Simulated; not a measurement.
# 17O NMR of the central transition in Na₄Al₃Si₃ClO₁₂

Cell: a Materials Project structure (computed, not necessarily an observed phase), taken as it stands.

Space group P-43n (No. 218); a = 8.8666 Å.

```csv
site,Wyckoff,site symmetry,x,y,z
Na,8e,.3.,0.3220,0.3220,0.6780
Al,6d,-4..,0.5000,0.7500,0.0000
Si,6c,-4..,0.5000,0.0000,0.2500
Cl,2a,23.,0.5000,0.5000,0.5000
O,24i,1,0.3612,0.0640,0.6490
```

One atom of each set is listed.

Level of theory: DFT, r2SCAN, plane waves and PAW, scalar-relativistic, 500 eV cutoff, Γ-centred 3×3×3 k-points, Fermi–Dirac smearing 0.02 eV.

17O has I = 5/2 and Q = -25.58 mb (Pyykkö 2018); at 11.7 T its Larmor frequency is ν₀ = 67.6 MHz. Only the quadrupole interaction is simulated: positions count from each site's isotropic chemical shift, and J coupling is left out, as are shift anisotropy and dipolar coupling, which fast spinning averages.

Question: Simulate the second-order pattern (fast magic-angle spinning, Gaussian broadening 0.2 kHz) of site O (1 Si at 1.62 Å, 1 Al at 1.74 Å, angle 137°; also 2 Na at 2.33–3.10 Å).

Answer: The calculation gives C_Q = -3.63 MHz and η = 0.27, so ν_Q = 0.545 MHz and the centre of gravity lies at -17.7 ppm (-1.20 kHz).

(offset (kHz), height): (-3.081, 1), (-2.950, 5), (-2.819, 8), (-2.689, 9), (-2.558, 9), (-2.427, 10), (-2.296, 11), (-2.165, 18), (-2.034, 38), (-1.904, 56), (-1.773, 80), (-1.642, 92), (-1.511, 77), (-1.380, 68), (-1.250, 65), (-1.119, 66), (-0.988, 71), (-0.857, 82), (-0.726, 100), (-0.595, 96), (-0.465, 76), (-0.334, 58), (-0.203, 25), (-0.072, 3)

At O V_zz runs parallel to the line that joins its two neighbours (within 11°).

Timing: the run behind this (46 atoms in its input) needed 3.2 min (wall time) on one thread of Arm Neoverse V1. Command: `dft run input.yaml --threads 1 --pin off --max-ram 2560MiB --backend cpu --events-out ev --progress --plain --runs-dir out`. The host was shared, so the time is rough. The program was a development build.
